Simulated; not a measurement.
# Si (P-1): a series of runs, part 2 of 2

The steps go on from the part before.

## Step 3: Single point, PBEsol0 (cell sheared at random, sigma 0.03, atoms nudged by 0.01 Å)

Contents of input:

```
crystal:
  lattice:
    - [2.6622503, -0.03624233, -0.00683095]
    - [-1.36251193, 2.23176068, 0.04189651]
    - [-0.00642903, 0.04181964, 2.48776073]
  atoms:
    - { symbol: Si, position: [0.0, 0.0, 0.0] }
hamiltonian:
  xc: { exchange: pbesol, correlation: pbesol, exx: { coeff: 0.25 } }
  pseudopotentials: { kind: paw }
kpoints:
  mp_grid: { grid: [6, 6, 6] }
scf:
  occupations: { method: fermi_dirac, width: 0.05 }
output:
  forces: true
  stress: true
  eigenvalues: true
```

Potentials or basis: built-in PAW.

The program printed:

```text
Warning: output.stress: scf.convergence.dr2_threshold = 1e-7 eV (the SCF's general default) is looser than the 1e-10 eV advised for a printed stress (1e-10 eV for each atom of the cell: 1). What an SCF threshold leaves in a stress goes as its square root, and in the free energy as the threshold itself, and one threshold admits the most on a small cell: of the crystals measured, under no hybrid functional and no lock of the moments, on runs that ended without the residual-converged pass, on stresses that held no estimate of that error, the worst erred by over 100 MPa in a component at 1e-7 eV an atom and by under 5 at 1e-10. Set scf.convergence.dr2_threshold to 1e-10 eV or tighter. The threshold is an SCF's pass mark: one that does not reach it within its budget of iterations ends unconverged, or closes short of it on a stop that the run arms, and scf.convergence.dr2_threshold's page says what that costs each kind of run
Warning: output.stress: scf.exx.energy_threshold = 1e-6 eV is looser than the 1e-8 eV advised for a stress under a hybrid functional (1e-8 eV for each atom of the cell: 1). Every SCF of the exchange loop can meet its threshold on dr2 while the loop round them stops early: no threshold on dr2 bounds what that leaves in the stress. Set scf.exx.energy_threshold to 1e-8 eV or tighter. The threshold is the loop's pass mark: a loop that does not reach it within its budget of cycles ends unconverged, and scf.exx.energy_threshold's page has the law
GPUs: using 1 of 1 available (devices: 1).
Engine: dft, x86_64-unknown-linux-gnu
Pseudopotentials: kind: paw
Pseudopotential: Si, paw, valence charge 4, recommended cutoff 420 eV (normal), Si.paw
Functional definition: unnamed
  parameter a_1 = 0.25
  exchange = (1 - a_1)*pbe_x(mu = 0.12345679012345678) + a_1*exact_x
  correlation = pbe_c(beta = 0.046)
device memory: the entry about to start is reckoned to put 0.5 GiB on a device that reports 70.2 GiB free (of which the cap on the GPU budget leaves the run 18.0 GiB)
GPU FFT provider: cuFFT
GPU libraries: cuBLAS 13.8.2, cuFFT 12.4.0, cuSOLVER 12.3.4
Crystal: 1 atoms, lattice volume = 14.654 Å³
Basis set: ecut = 420 eV, 285 PW (Γ), exchange–correlation on 36×36×36 points (8 copies of the dense FFT grid, shifted against one another)
Bands: 6, of which v1, the nominal top of the filled ones, is band 2 counted from 1 (1 counted from 0)
Symmetry: 2 space group operations
Space group: P-1 (ITA 2), of the structure as read, at distance tolerance 2.4e-5 Å
k-points: 112 of 216
Non-local potential: Si, projectors of the file, l = 0: 2, l = 1: 2, l = 2: 2
PAW form: soft (Blöchl's): semilocal exchange-correlation on the pseudo side does not see the compensation charge
PAW frozen core: Si, regenerated for the run's functional, and the local potential with it (the file was generated under x = pbe(κ = 0.804, μ = 0.2195149727645171), c = pbe(β = 0.06672455060314922))
PAW one-centre angular grid: Si, 110 points (default); XC on 64 Gauss nodes
Initial density: superposition of atomic densities (neutral atoms: chi_scale 0, normalization atom), corrected by the library's trained network
Initial wavefunctions: pseudopotential atomic-orbital guess
GPU buffer pool allocated for 5832 grid points (all kernels)
GPU transforms: local potential and band sums: pruned to the plane-wave sphere, on 18×18×18
Functional: x = pbesol(κ = 0.804, μ = 0.12345679012345678), c = pbesol(β = 0.046), warm-up for x = 0.75 pbesol(κ = 0.804, μ = 0.12345679012345678) + 0.25 exact, c = pbesol(β = 0.046)
[... 74 lines left out ...]
hybrid outer 2: dexx = +4.413e-9 eV, tail = 4.57e-9 eV, Δε = 1.36e-3 eV (about 3.61e-4 eV left of the loop's levels)
exact exchange: an outer loop of this run ended on a state whose frontier levels can be filled otherwise, and a further loop was made from that state with electrons moved between them. It converged no lower than the two loops' stops tell apart, in 5 SCF iterations, so its state is not used
The gap between the highest filled level (band 2 at k=62, 10.496 eV) and the lowest unfilled level (band 2 at k=101, 11.031 eV) of the accepted state, 0.535 eV, is smaller than 0.586 eV, by which the exchange kernel's term at q+G=0 lowers a full level on this exchange mesh (bands and k-points counted from 0, the k-points as the SCF solved them, reduced by symmetry). At such a gap a filling with electrons moved from the first level into the second can be self-consistent too, and either filling can be the lower in energy. Where this run has tried the other filling, or left it for this state, further_exchange_loop says how that ended
hybrid SCF converged: 2 outer / 13 inner (+5 warm-up), last move |dexx| = 6.04e-8 eV, tail = 1.64e-10 eV
Stability not checked: this state was not tested for a lower state beside it, because the functional holds exact exchange (a hybrid, or Hartree-Fock), whose exchange loop this test does not read (fock_operator; see scf.lower_state_search)
Free energy (F): -625.912147 eV
Frozen-core exchange: fock
Harris-Foulkes:  -625.912147 eV  (|F-HF|=1.25e-12)
Internal energy: -625.912064 eV  (E = F + TS)
E sigma→0 (E₀):  -625.912105 eV
Entropy (-TS):   -0.000083 eV (-0.083 meV/atom)
Fermi energy:    10.780049 eV
--- Per-component energies (eV) ---
  E_band       = 13.597391
  E_kinetic    = 41.519488
  E_local      = -0.035366  (includes V_loc(G=0)·N_el)
  E_nonlocal   = 25.006463
  E_hartree    = 1.006849
  E_xc         = -43.386151
  E_vxc        = -37.668111  (∫ρ·V_xc dr)
  E_exx        = -7.101762  (= α·E_x^exact, valence–valence)
  E_paw        = -508.274132  (= ΣΔE_a)
  E_vpaw       = -3.035270  (= ΣTr[D̂ρ^β])
  E_aug_tail   = 0.000007  (compensation charges beyond the density's cutoff)
  E_ewald      = -134.612632
  E_core_change = -0.034827  (= ΣΔE_core)
  E_smearing   = -0.000083  (= −TS)
  E_closure    = -0.000000  (closes the sum)
  Σ components = -625.912147   (vs F -625.912147, Δ=-1.14e-13)
--- Forces (eV/Å), atoms counted from 1 ---
  atom   1  Si     0.00000000     0.00000000     0.00000000
  max |Σ_I F_I| component: 0.00e0 eV/Å
--- Stress (GPa, compression-positive) ---
       10.658220      -1.915384      -1.591663
       -1.915384      -6.830772      -4.885218
       -1.591663      -4.885217      -5.389358
  P = ⅓ Tr σ = -0.5206 GPa (-5.206 kbar)
--- Band table (eV; the first three rows and the last of 112) ---
  k-point 0: bands = ["-6.2362", "18.7399", "19.0602", "21.6561", "22.8820", "23.1718"]
  k-point 1: bands = ["-5.5343", "12.1961", "22.1696", "23.3752", "23.6561", "25.0130"]
  k-point 2: bands = ["-3.4513", "5.4631", "23.6769", "24.8466", "25.0558", "26.7597"]
  k-point 111: bands = ["6.0387", "7.0813", "7.0862", "12.0814", "21.4437", "24.4160"]
```

It took 34 s on 1 × NVIDIA H100 80GB HBM3 with 2 threads of AMD EPYC 7R13 (Zen 3), shared host; peak memory 1.4 GiB.

Results:

```yaml
Free_energy: -625.9121 eV
Pressure: -0.5 GPa
Band_gap_on_the_k_mesh: none (metal or under the smearing width)
```

Stress tensor (GPa, compression positive):
```
10.66 -1.92 -1.59
-1.92 -6.83 -4.89
-1.59 -4.89 -5.39
```

Caveat: the k mesh is coarse (spacing up to 0.47 Å⁻¹), so the values aren't converged, least of all with exact exchange; the PAW data sets come from PBE, with cores solved anew for the run's functional, which leaves a small shift of forces and pressure; the thresholds are loose for stress.

## Step 4: Relaxation of cell and atoms, PBEsol0 (cell sheared at random, sigma 0.03, atoms nudged by 0.01 Å)

input: that of step 3 with these lines changed.

```diff
@@ -18 +18,9 @@
   eigenvalues: true
+  write_density: true
+  write_potential: true
+  elf: true
+  volumetric_format: npy
+relax:
+  f_tol: 0.01
+  max_steps: 40
+  cell: { stress_tol: 0.05 }
```

Wall time 65 s (1 × NVIDIA H100 80GB HBM3 with 2 threads of AMD EPYC 7R13 (Zen 3), shared host); peak memory 1.5 GiB.

It converged, with:

| Item | Value |
| --- | --- |
| Free energy | -625.9527 eV |
| Relaxed volume | 14.73 Å³/atom |
| Relaxed cell | a = 2.768 Å, b = 2.603 Å, c = 2.465 Å, α = 89.20°, β = 90.81°, γ = 123.94° |
| Space group after relaxing (to 0.05 Å) | P-1 (No. 2) |
| Energy gained by relaxing | 40.5 meV/atom |
| Ionic steps | 6 |
| Pressure after relaxing | 0.0 GPa |
| Band gap on the k mesh | none (metal or under the smearing width) |

The path:
```
step  energy change (eV)  largest force (eV/Å)  volume (Å³)
   1              0.0000                0.0000        14.65
   2             -0.0289                0.0000        14.67
   3             -0.0404                0.0000        14.74
   4             -0.0404                0.0000        14.73
   5             -0.0404                0.0000        14.73
   6             -0.0405                0.0000        14.73
```

Final structure:
```yaml
crystal:
  lattice:
    - [2.76729, -0.04083, -0.01848]
    - [-1.42106, 2.18053, 0.01860]
    - [-0.01816, 0.00833, 2.46469]
  atoms:
    - { symbol: Si, position: [0.00000, 0.00000, 0.00000] }
```

Levels at points of the mesh, in eV from the Fermi level:
| k point | band 1 | band 2 | band 3 | band 4 | band 5 | band 6 |
| --- | --- | --- | --- | --- | --- | --- |
| (0.00, 0.00, 0.00) | -16.78 | 8.28 | 8.94 | 10.08 | 11.48 | 12.05 |
| (0.00, 0.00, -0.50) | -11.26 | -9.12 | 13.96 | 14.41 | 15.94 | 16.66 |
| (0.00, -0.50, 0.00) | -8.42 | -8.18 | 3.37 | 5.51 | 14.92 | 16.53 |
| (0.00, -0.50, -0.50) | -3.78 | -2.51 | -1.20 | 2.10 | 7.62 | 11.35 |
| (-0.50, 0.00, 0.00) | -9.76 | -8.69 | 6.45 | 7.59 | 13.96 | 16.22 |
| (-0.50, 0.00, -0.50) | -4.24 | -3.47 | -2.91 | 1.59 | 10.47 | 13.68 |
| (-0.50, -0.50, 0.00) | -10.41 | -8.85 | 7.70 | 8.31 | 13.46 | 16.13 |
| (-0.50, -0.50, -0.50) | -4.43 | -3.88 | -3.79 | 1.40 | 11.68 | 14.81 |

Caveat: the k mesh is coarse (spacing up to 0.47 Å⁻¹), so the values aren't converged, least of all with exact exchange; the plane-wave basis is chosen anew once the cell has moved, so the energies of steps on either side of that aren't comparable; the PAW data sets come from PBE, with cores solved anew for the run's functional, which leaves a small shift of forces and pressure.

## Step 5: Single point, B3LYP (cell sheared at random, sigma 0.03, atoms nudged by 0.01 Å)

Contents of input:

```
crystal:
  lattice:
    - [2.6622503, -0.03624233, -0.00683095]
    - [-1.36251193, 2.23176068, 0.04189651]
    - [-0.00642903, 0.04181964, 2.48776073]
  atoms:
    - { symbol: Si, position: [0.0, 0.0, 0.0] }
hamiltonian:
  xc: b3lyp
  pseudopotentials: { kind: paw }
kpoints:
  mp_grid: { grid: [6, 6, 6] }
scf:
  occupations: { method: fermi_dirac, width: 0.05 }
output:
  forces: true
  stress: true
  eigenvalues: true
```

Potentials or basis: built-in PAW.

The program printed:

```text
Warning: output.stress: scf.convergence.dr2_threshold = 1e-7 eV (the SCF's general default) is looser than the 1e-10 eV advised for a printed stress (1e-10 eV for each atom of the cell: 1). What an SCF threshold leaves in a stress goes as its square root, and in the free energy as the threshold itself, and one threshold admits the most on a small cell: of the crystals measured, under no hybrid functional and no lock of the moments, on runs that ended without the residual-converged pass, on stresses that held no estimate of that error, the worst erred by over 100 MPa in a component at 1e-7 eV an atom and by under 5 at 1e-10. Set scf.convergence.dr2_threshold to 1e-10 eV or tighter. The threshold is an SCF's pass mark: one that does not reach it within its budget of iterations ends unconverged, or closes short of it on a stop that the run arms, and scf.convergence.dr2_threshold's page says what that costs each kind of run
Warning: output.stress: scf.exx.energy_threshold = 1e-6 eV is looser than the 1e-8 eV advised for a stress under a hybrid functional (1e-8 eV for each atom of the cell: 1). Every SCF of the exchange loop can meet its threshold on dr2 while the loop round them stops early: no threshold on dr2 bounds what that leaves in the stress. Set scf.exx.energy_threshold to 1e-8 eV or tighter. The threshold is the loop's pass mark: a loop that does not reach it within its budget of cycles ends unconverged, and scf.exx.energy_threshold's page has the law
GPUs: using 1 of 1 available (devices: 1).
[... 3 set-up lines as earlier in the session ...]
Functional definition: B3LYP
  parameter a0 = 0.2
  parameter ax = 0.72
  parameter ac = 0.81
  exchange = (1 - a0 - ax)*slater_x + ax*b88_x + a0*exact_x
  correlation = (1 - ac)*vwn_rpa_c + ac*lyp_c
[... 90 lines left out ...]
  E_smearing   = -0.000152  (= −TS)
  E_closure    = 0.000000  (closes the sum)
  Σ components = -639.154409   (vs F -639.154409, Δ=0.00e0)
--- Forces (eV/Å), atoms counted from 1 ---
  atom   1  Si     0.00000000     0.00000000     0.00000000
  max |Σ_I F_I| component: 0.00e0 eV/Å
--- Stress (GPa, compression-positive) ---
       17.529794      -2.734082      -0.245061
       -2.734082       3.263373      -5.349753
       -0.245061      -5.349753      -0.429039
  P = ⅓ Tr σ = 6.7880 GPa (67.880 kbar)
--- Band table (eV; the first three rows and the last of 112) ---
  k-point 0: bands = ["-5.4216", "18.7349", "19.0933", "21.5253", "22.7290", "23.2210"]
  k-point 1: bands = ["-4.7373", "12.4080", "22.0296", "23.2121", "23.6840", "24.9358"]
  k-point 2: bands = ["-2.7175", "6.0167", "23.5024", "24.6582", "25.0033", "26.7278"]
  k-point 111: bands = ["6.5216", "7.3880", "7.5250", "12.6823", "21.3020", "24.3764"]
```

Wall time 17 s (1 × NVIDIA H100 80GB HBM3 with 2 threads of AMD EPYC 7R13 (Zen 3), shared host); peak memory 1.4 GiB.

Results:

| Quantity | Value |
| --- | --- |
| Free energy | -639.1544 eV |
| Pressure | 6.8 GPa |
| Band gap on the k mesh | none (metal or under the smearing width) |

Stress tensor (GPa, compression positive):
```
17.53 -2.73 -0.25
-2.73  3.26 -5.35
-0.25 -5.35 -0.43
```

Caveat: the k mesh is coarse (spacing up to 0.47 Å⁻¹), so the values aren't converged, least of all with exact exchange; the PAW data sets come from PBE, with cores solved anew for the run's functional, which leaves a small shift of forces and pressure; the thresholds are loose for stress.

## Step 6: Overview

```csv
task,level,cell,gap on the mesh (eV),pressure (GPa)
single point,PBEsol0,"cell sheared at random, sigma 0.03, atoms nudged by 0.01 Å",none,-0.5
relaxation of cell and atoms,PBEsol0,"relaxed from: cell sheared at random, sigma 0.03, atoms nudged by 0.01 Å",none,0.0
single point,B3LYP,"cell sheared at random, sigma 0.03, atoms nudged by 0.01 Å",none,6.8
```

Alike in all rows: potentials or basis built-in PAW; no spin polarisation; k mesh 6 × 6 × 6; cutoff (eV) 420; smearing fermi-dirac 0.05 eV; the mesh is coarse, so values aren't converged.

Caveats: all runs use coarse meshes; the PAW data sets come from PBE, with cores solved anew for the run's functional, which leaves a small shift of forces and pressure; the thresholds are loose for stress (some runs); the plane-wave basis is chosen anew once the cell has moved, so the energies of steps on either side of that aren't comparable (some runs).

Total energies depend on the potentials used, so only differences within one code and one set of settings carry meaning.
